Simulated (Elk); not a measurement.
# SmAs: single point with PBE

SmAs:

```xyz
2
Lattice="0.0000 2.9605 2.9605 2.9605 0.0000 2.9605 2.9605 2.9605 0.0000" Properties=species:S:1:pos:R:3 pbc="T T T"
Sm    0.0000    0.0000    0.0000
As    2.9605    2.9605    2.9605
```

```yaml
Program: Elk 11.2.3 (patched build)
Task: single point
Functional: PBE
Potentials_or_basis: APW+lo converged
rgkmax: 10
k_mesh: 8 × 8 × 8
Occupations: fermi-dirac, width 0.05 eV
Spin: collinear spin, ferromagnetic start
Seed_fields_in_the_spheres: "[5.0, 0.0] a.u."
```

```yaml
Band_gap_on_the_k_mesh: none (metal or under the smearing width)
Net_moment: 5.23 μB per cell
Site_moments: Sm +5.41; As -0.18 μB
Density_of_states_at_the_Fermi_level: 12.76 states/eV per cell
```

Levels at points of the mesh, in eV from the Fermi level:
Spin up:
| k point | band 15 | band 16 | band 17 | band 18 | band 19 | band 20 | band 21 | band 22 |
| --- | --- | --- | --- | --- | --- | --- | --- | --- |
| (0.00, 0.00, 0.00) | -0.05 | -0.05 | -0.05 | 1.81 | 1.81 | 1.81 | 2.25 | 2.25 |
| (0.50, 0.00, 0.00) | -0.17 | -0.16 | -0.11 | -0.11 | -0.08 | -0.04 | 4.87 | 4.87 |
| (0.50, 0.50, 0.00) | -0.14 | -0.12 | -0.11 | -0.10 | 0.32 | 0.92 | 0.92 | 4.34 |
Spin down:
| k point | band 11 | band 12 | band 13 | band 14 | band 15 | band 16 |
| --- | --- | --- | --- | --- | --- | --- |
| (0.00, 0.00, 0.00) | 0.60 | 0.60 | 0.60 | 2.79 | 2.79 | 2.79 |
| (0.50, 0.00, 0.00) | -3.23 | -1.26 | -1.26 | 3.13 | 3.45 | 3.45 |
| (0.50, 0.50, 0.00) | -1.29 | 0.04 | 0.04 | 0.72 | 3.52 | 3.54 |

It took 2.7 min on 4 threads of Arm Neoverse V1 (shared host), peak memory 0.48 GiB.

Caveat: no other magnetic states were tried; the magnetic or orbital state may not be the lowest; spin-orbit coupling is left out, which moves the levels of the heavy elements; without U or exact exchange the f levels are misplaced, which can close gaps and shift moments and volumes; some core charge leaks from the spheres. The state reached can hang on the start; a lower one may exist.
